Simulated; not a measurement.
Input and command of a calculation (plane waves; scalar-relativistic PAW potentials unless the input names others):

```yaml
crystal:
  lattice:
    - [0.0, 3.7967120569, 3.7967120569]
    - [3.7967120569, 0.0, 3.7967120569]
    - [3.7967120569, 3.7967120569, 0.0]
  atoms:
    - { symbol: Sr, position: [0.0, 0.0, 0.0] }
    - { symbol: Sr, position: [0.25, 0.25, 0.25] }
    - { symbol: Rh, position: [0.625, 0.625, 0.625] }
    - { symbol: Rh, position: [0.125, 0.625, 0.625] }
    - { symbol: Rh, position: [0.625, 0.625, 0.125] }
    - { symbol: Rh, position: [0.625, 0.125, 0.625] }
basis:
  ecutwfc: 420
kpoints:
  mp_grid: { grid: [8, 8, 8] }
hamiltonian:
  xc: pbe
scf:
  occupations: { method: gaussian, width: 0.1 }
  convergence: { dr2_threshold: 1.0e-16 }
  max_iter: 60
output:
  forces: true
  eigenvalues: true
  stress: true
```

```bash
dft run input.yaml --threads 2 --pin off --max-ram 5120MiB --backend cpu --events-out ev --progress --plain --runs-dir out
```

Abridged log:
```
Basis set: ecut = 420 eV, 2109 PW (Γ), exchange–correlation on 72×72×72 points (8 copies of the dense FFT grid, shifted against one another)
Bands: 53, of which v1, the nominal top of the filled ones, is band 44 counted from 1 (43 counted from 0)
Symmetry: 48 space group operations
k-points: 29 of 512
SCF iter   1: F=—  HF=-32701.295084 eV  |F-HF|=—  |Δ(HF+E_count)|=         —  Δρ=1.51e-2  dr2=1.71e-1  ethr=1.77e-3  ⟨swp⟩=8.7  Hψ=6689  notcnv=0  defer=11
SCF iter   2: F=—  HF=-32701.280602 eV  |F-HF|=—  |Δ(HF+E_count)|=   1.45e-2  Δρ=6.38e-3  dr2=2.05e-2  ethr=1.94e-4  ⟨swp⟩=1.1  Hψ=1773  notcnv=0  defer=13
SCF iter   3: F=—  HF=-32701.278937 eV  |F-HF|=—  |Δ(HF+E_count)|=   1.67e-3  Δρ=1.27e-3  dr2=8.56e-4  ethr=2.33e-5  ⟨swp⟩=2.0  Hψ=1875  notcnv=0  defer=13
SCF iter   4: F=—  HF=-32701.279010 eV  |F-HF|=—  |Δ(HF+E_count)|=   7.34e-5  Δρ=2.07e-4  dr2=1.92e-5  ethr=9.73e-7  ⟨swp⟩=2.1  Hψ=2070  notcnv=0  defer=13
SCF iter   5: F=—  HF=-32701.279007 eV  |F-HF|=—  |Δ(HF+E_count)|=   2.98e-6  Δρ=4.95e-5  dr2=4.69e-6  ethr=2.18e-8  ⟨swp⟩=2.1  Hψ=2660  notcnv=0  defer=13
SCF iter   6: F=—  HF=-32701.279008 eV  |F-HF|=—  |Δ(HF+E_count)|=   1.00e-6  Δρ=1.05e-5  dr2=3.06e-7  ethr=5.33e-9  ⟨swp⟩=2.0  Hψ=1920  notcnv=0  defer=13
SCF iter   7: F=—  HF=-32701.279008 eV  |F-HF|=—  |Δ(HF+E_count)|=   6.16e-8  Δρ=4.21e-6  dr2=4.73e-8  ethr=3.48e-10  ⟨swp⟩=2.0  Hψ=1902  notcnv=0  defer=13
SCF iter   8: F=—  HF=-32701.279008 eV  |F-HF|=—  |Δ(HF+E_count)|=   8.42e-9  Δρ=6.69e-7  dr2=1.04e-9  ethr=5.37e-11  ⟨swp⟩=2.0  Hψ=1958  notcnv=0  defer=13
SCF iter   9: F=—  HF=-32701.279008 eV  |F-HF|=—  |Δ(HF+E_count)|=  1.86e-10  Δρ=3.97e-7  dr2=2.82e-10  ethr=1.18e-12  ⟨swp⟩=2.2  Hψ=2340  notcnv=0  defer=13
SCF iter  10: F=—  HF=-32701.279008 eV  |F-HF|=—  |Δ(HF+E_count)|=  4.37e-11  Δρ=1.05e-7  dr2=1.02e-11  ethr=3.21e-13 (applied; sched 1.00e-12)  ⟨swp⟩=2.0  Hψ=2022  notcnv=0  defer=35
SCF iter  11: F=—  HF=-32701.279008 eV  |F-HF|=—  |Δ(HF+E_count)|=    0.00e0  Δρ=1.43e-8  dr2=1.61e-13  ethr=1.16e-14 (applied; sched 1.00e-12)  ⟨swp⟩=2.1  Hψ=2223  notcnv=0  defer=65
SCF iter  12: F=—  HF=-32701.279008 eV  |F-HF|=—  |Δ(HF+E_count)|=    0.00e0  Δρ=2.66e-9  dr2=4.25e-15  ethr=1.83e-16 (applied; sched 1.00e-12)  ⟨swp⟩=2.3  Hψ=2491  notcnv=0  defer=65
SCF iter  13: F=—  HF=-32701.279008 eV  |F-HF|=—  |Δ(HF+E_count)|=  3.64e-12  Δρ=5.25e-10  dr2=1.07e-16  ethr=4.83e-18 (applied; sched 1.00e-12)  ⟨swp⟩=2.0  Hψ=2166  notcnv=0  defer=65
SCF iter  14: F=-32701.279008 eV  HF=-32701.279008 eV  |F-HF|=3.64e-12  |Δ(HF+E_count)|=    0.00e0  Δρ=1.35e-10  dr2=1.05e-17  ethr=1.00e-12  ⟨swp⟩=7.5  Hψ=3682  notcnv=0
SCF 1 converged in 14 iterations: F = -32701.279008 eV  dr2 = 1.05e-17
SCF converged after 14 iterations
Free energy (F): -32701.279008 eV
Harris-Foulkes:  -32701.279008 eV  (|F-HF|=3.64e-12)
Internal energy: -32701.240501 eV  (E = F + TS)
E sigma→0 (E₀):  -32701.259754 eV
Entropy (-TS):   -0.038507 eV (-6.418 meV/atom)
Fermi energy:    16.042768 eV
--- Forces (eV/Å), atoms counted from 1 ---
  atom   1  Sr     0.00000000     0.00000000     0.00000000
  atom   2  Sr     0.00000000     0.00000000     0.00000000
  atom   3  Rh     0.00000000     0.00000000     0.00000000
  atom   4  Rh     0.00000000     0.00000000     0.00000000
  atom   5  Rh     0.00000000     0.00000000     0.00000000
  atom   6  Rh     0.00000000     0.00000000     0.00000000
--- Stress (GPa, compression-positive) ---
        7.700355       0.000000       0.000000
        0.000000       7.700355       0.000000
        0.000000       0.000000       7.700355
  P = ⅓ Tr σ = 7.7004 GPa (77.004 kbar)
```

One setting here is needlessly strict: a threshold far tighter than needed (scf.convergence.dr2_threshold: not typed → 1e-16). It leaves the result as it was and can only cost iterations: the run converged in 14 SCF iterations (reference: 7) with an energy at zero smearing within 0.01 meV/atom of the reference's, pressure 7.70 GPa, largest force 0.000 eV/Å, no gap on the mesh. A reference run from the same start on usual settings converged with pressure 7.70 GPa, largest force 0.000 eV/Å, no gap on the mesh.

It took 6.8 s on 2 threads of Arm Neoverse V1 (shared host), peak memory 0.43 GiB.